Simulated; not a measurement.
**What is wrong with this input? (NiO₂)**

Someone meant to compute NiO₂ with PBEsol, plane waves and PAW and wrote this input.

```yaml
crystal:
  lattice:
    - [2.4377, -1.40705, 0.0]
    - [2.4377, 1.40705, 0.0]
    - [-1.60732, 0.0, 4.52531]
  atoms:
    - { symbol: Ni, position: [0.0, 0.0, 0.0] }
    - { symbol: O, position: [3.2268, 0.0, 1.0453] }
    - { symbol: O, position: [0.0413, 0.0, 3.48] }
basis:
  ecutwfc: 420
kpoints:
  mp_grid: { grid: [8, 8, 4] }
hamiltonian:
  xc: pbesol
scf:
  occupations: { method: gaussian, width: 0.1 }
  max_iter: 56
output:
  forces: true
  stress: true
  eigenvalues: true
```

Command:

```bash
dft run input.yaml --threads 1 --pin off --max-ram 2560MiB --backend cpu --events-out ev --progress --plain --runs-dir out
```

From the log (HF is the Harris–Foulkes energy, dr2 the density residual in eV):

```text
Basis set: ecut = 420 eV, 613 PW (Γ), exchange–correlation on 40×40×72 points (8 copies of the dense FFT grid, shifted against one another)
Bands: 19, of which v1, the nominal top of the filled ones, is band 15 counted from 1 (14 counted from 0)
Symmetry: 1 space group operations
Space group: P1 (ITA 1), of the structure as read, at distance tolerance 3.1e-5 Å
k-points: 132 of 256 (time reversal used)
PAW frozen core: Ni, regenerated for the run's functional, and the local potential with it (the file was generated under x = pbe(κ = 0.804, μ = 0.2195), c = pbe(β = 0.0667))
PAW frozen core: O, regenerated for the run's functional, and the local potential with it (the file was generated under x = pbe(κ = 0.804, μ = 0.2195), c = pbe(β = 0.0667))
Initial density: superposition of atomic densities, corrected by the library's trained network
SCF iter   1: HF=-9996.897045 eV  Δρ=4.75e0  dr2=6.16e3
SCF iter   2: HF=-8484.921334 eV  Δρ=3.29e0  dr2=2.77e3
SCF iter   3: HF=-6727.256475 eV  Δρ=1.00e0  dr2=2.42e2
SCF iter   4: HF=-6669.980342 eV  Δρ=5.75e-1  dr2=9.96e1
   ...
SCF iter  16: HF=-6639.610395 eV  Δρ=1.98e-4  dr2=1.64e-5
SCF iter  17: HF=-6639.610394 eV  Δρ=2.60e-5  dr2=1.77e-7
SCF iter  18: F=-6639.610395 eV  HF=-6639.610395 eV  Δρ=1.71e-5  dr2=6.41e-8
SCF 1 converged in 18 iterations: F = -6639.610395 eV  dr2 = 6.41e-8
  Residual-converged pass: ⟨swp⟩=1.1  max |occ|·‖R‖ = 4.7e-6 eV (tolerance 6.7e-6 eV) dr2=6.41e-8  dr2_onsite=1.34e-8  max |Δocc| = 7.4e-9
SCF converged after 18 iterations
Free energy (F): -6639.610395 eV
E sigma→0 (E₀):  -6639.600526 eV
Entropy (-TS):   -0.019737 eV (-6.579 meV/atom)
Fermi energy:    9.307770 eV
--- Forces (eV/Å), atoms counted from 1 ---
  atom   1  Ni -1454.18228525   966.81099457  -622.22152160
  atom   2  O   1454.33491440  -966.92058183   621.89731863
  atom   3  O     -0.15235723     0.10940677     0.32449896
--- Stress (GPa, compression-positive) ---
     3630.151272   -2398.654385    1540.652956
    -2398.654390    1612.704285   -1021.741244
     1540.652970   -1021.741259     627.865309
  P = ⅓ Tr σ = 1956.9070 GPa (19569.070 kbar)
```

**Question.** The run converged, but its numbers aren't those of the intended crystal and state. Why?

**Answer.** The fault is Cartesian positions typed as fractional ones. The positions, taken modulo the cell, no longer form the crystal. The cure is fractional positions.

Mended input, as a difference (which also takes the mesh and smearing and iteration limit of the reference run):

```diff
 crystal:
   atoms:
-    - { symbol: O, position: [3.2268, 0.0, 1.0453] }
-    - { symbol: O, position: [0.0413, 0.0, 3.48] }
+    - { symbol: O, position: [0.738, 0.738, 0.231] }
+    - { symbol: O, position: [0.262, 0.262, 0.769] }
 kpoints:
-  mp_grid: { grid: [8, 8, 4] }
+  mp_grid: { grid: [12, 12, 6] }
 scf:
-  occupations: { method: gaussian, width: 0.1 }
-  max_iter: 56
+  occupations: { method: gaussian, width: 0.02 }
```

Result of the mended run: a pressure of -17.37 GPa, a gap on the mesh of 0.68 eV. The faulty run's energy lay 94.65 eV per atom higher.

The mended run took 11 s on 1 thread of Oxide Virtual Turin-like Processor (Zen 5) (shared host), peak memory 0.45 GiB.